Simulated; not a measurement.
## Structure optimisation: dysprosium, hcp

Computed with DFT, PBEsol, plane waves (420 eV) with PAW, scalar-relativistic. (PAW data from PBE, frozen cores regenerated.)

k-point mesh 10×10×6, Fermi-Dirac smearing 0.05 eV, starting moments 5.00 ×2 μB. Cell and atoms relax.

Starting structure:

```
CELL_PARAMETERS angstrom
3.59030 0.00000 0.00000
-1.79515 3.10929 0.00000
0.00000 0.00000 5.64750
ATOMIC_POSITIONS crystal
Dy 0.33333 0.66667 0.25000
Dy 0.66667 0.33333 0.75000
```

Task: What cell does the relaxation end in?

Result: P6_3/mmc (spin ignored) with a = 3.509 Å, c = 5.655 Å (c/a = 1.611); 30.15 Å³ per atom against 31.52 at the start (-4.4 %).

Task: How much energy does the relaxation gain?

Result: 6.9 meV per atom.

Task: Which magnetic state does it end in?

Result: ferromagnetic, net 4.77 μB per atom; moments 4.73 ×2 μB.

Open f shells have many self-consistent states, so the state found may not be the lowest.

Run time: the PBEsol relaxation behind this (2 atoms in its input) took 23 s on 4 threads (processor not recorded). The program was a development build.
